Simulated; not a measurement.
The system is TiAu.

```
CELL_PARAMETERS angstrom
3.32226 0.00000 0.00000
0.00000 3.32226 0.00000
0.00000 0.00000 6.10292
ATOMIC_POSITIONS crystal
Au 0.50000 0.00000 0.63966
Au 0.00000 0.50000 0.36034
Ti 0.50000 0.00000 0.13550
Ti 0.00000 0.50000 0.86450
```

Measurements of this composition are mostly on another form, of space group No. 51.

Base run:

```yaml
Program: an electronic-structure code
Functional: LDA
Potentials_or_basis: all-electron LAPW, scalar-relativistic
Cutoff: 243 eV (chosen from the basis error)
Basis_error_allowed: 0.002 eV/atom
k_mesh: 8 × 8 × 5
Occupations: fermi-dirac, width 0.05 eV
Spin: no spin polarisation
```

Its results: pressure -8.1 GPa; largest force 0.070 eV/Å.

**Question.** The run is repeated on the same cell with these changes: functional from LDA to r2SCAN. What comes out?

**Answer.** Pressure -0.1 GPa; largest force 0.028 eV/Å.

Wall times with 4 atoms in the input: LDA band structure, 32 s; r2SCAN band structure, 37 s. They ran on 2 threads of AMD EPYC 7R43 (Zen 3). The times give a sense of scale, and aren't a controlled comparison. The hosts were shared with other jobs. The program was a development build.
